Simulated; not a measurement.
CuPd: strain energy, fitted

CuPd, Pm-3m, a = 2.961 Å. The structure is a COD entry; whether it is the stable form wasn't checked. The program: PBEsol, PAW, 420 eV, Γ-centred 18×18×18 mesh on 2 atoms, Gaussian smearing 0.10 eV; no spin polarisation. Series: biaxial strain in the a-b plane, c and atoms relaxed; x is the strain in per cent. y is the free energy over the unstrained cell, V0 = 12.986 Å³/atom.

```tsv
x (%)	y (meV/atom)
-3.0	4.89
-2.0	2.49
-1.0	0.69
0.0	0.00
1.0	0.76
2.0	?
3.0	7.07
```

Problem. Fit y = c2 x² + c3 x³ to the other rows, turn c2 into a modulus, and predict the missing energy.

Solution. Least squares on the rows shown. y = 0.6684 x² + 0.03963 x³. In eV per unit strain² c2 is 6.684; M is the biaxial modulus (E = M V0 ε²): 6.684 × 160.2 / (12.986) = 82 GPa. With a term in x⁴ added, the coefficient of x² becomes 0.7338, 10 % more, which shows how far this figure hangs on the form. At x = 2.0 the fit asked for gives 2.99 meV/atom. The run gave 3.13 meV/atom, so the fit is 0.14 meV/atom too low, within twice the rms miss on the fitted rows (0.07 meV/atom).

Wall-clock times with 2 atoms in the input, where recorded: PBEsol single point, 6.1 s; PBEsol cell relaxation (6 runs), 76 s to 2.1 min each. They ran on one thread of Arm Neoverse V2. This isn't a like-for-like benchmark. The hosts were shared, and the program was a development build.
